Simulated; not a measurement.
A (001) slab of TiCl$_{3}$ (P6_3/mcm (No. 193)), 8 planes, outer planes Ti (top) and Cl (bottom), with 16 atoms (Ti4Cl12) in a surface cell of A = 33.409 Å², as cut from the bulk:

```xyz
16
Lattice="6.2111 0.0000 0.0000 -3.1055 5.3789 0.0000 0.0000 0.0000 24.8898" Properties=species:S:1:pos:R:3 pbc="T T T"
Cl   -0.9712    1.6822    7.5000
Cl    2.1343    3.6967    7.5000
Cl    1.9425    0.0000    7.5000
Ti    0.0000    0.0000    8.9128
Cl    4.2686    0.0000   10.3256
Cl   -2.1343    3.6967   10.3256
Cl    0.9712    1.6822   10.3256
Ti    0.0000    0.0000   11.7385
Cl   -0.9712    1.6822   13.1513
Cl    2.1343    3.6967   13.1513
Cl    1.9425    0.0000   13.1513
Ti    0.0000    0.0000   14.5641
Cl    4.2686    0.0000   15.9769
Cl   -2.1343    3.6967   15.9769
Cl    0.9712    1.6822   15.9769
Ti    0.0000    0.0000   17.3898
```

Theory: DFT PBE+D3(BJ), scalar-relativistic, plane waves, PAW. Settings: cutoff 420 eV, Γ-centred mesh 6×6×1 on the computed 16-atom cell, Gaussian smearing of 0.10 eV; collinear spin. The cell repeats along c with a dipole correction in the vacuum.

Against the same 16 atoms in the bulk, the slab as cut lies 5.887 eV higher and the relaxed slab 3.933 eV higher.

(1) Work out the surface energy before and after relaxation.

(2) What is the ideal work of this cut, per area?

Semilocal functionals without U can misjudge the magnetic state of such a slab.

Answers

(1) The slab has two faces, so γ = (E_slab − N·E_bulk)/(2A), the mean of both. As cut: 5.887/(2 × 33.409) = 0.0881 eV/Å², and 1 eV/Å² = 16.02 J/m², so γ = 1.41 J/m². Relaxed: 3.933/(2 × 33.409) = 0.0589 eV/Å² = 0.94 J/m². Relaxation recovers 33 % of the cost of cutting.

(2) Griffith's ideal work is 2γ: 2.82 J/m² if the new faces stay rigid, 1.89 J/m² if they relax. One thickness was run, 8 planes, so γ can still shift with it.

Wall-clock times, where recorded: PBE+D3(BJ) single point (2 runs, 8 to 16 atoms), 13 s to 2.8 min each on 2 threads of Intel Xeon Platinum 8488C (Sapphire Rapids); PBE+D3(BJ) cell relaxation (8 atoms), 2.1 min on 2 threads of AMD EPYC (Zen 3); PBE+D3(BJ) relaxation (16 atoms), 8.1 min on 2 threads of Intel Xeon Platinum 8488C (Sapphire Rapids). Launch command: `dft run input.yaml --threads 2 --pin off --max-ram 5120MiB --backend cpu --events-out ev --progress --plain --runs-dir out`. This isn't a like-for-like benchmark. The hosts were shared with other jobs. The program was a development build.
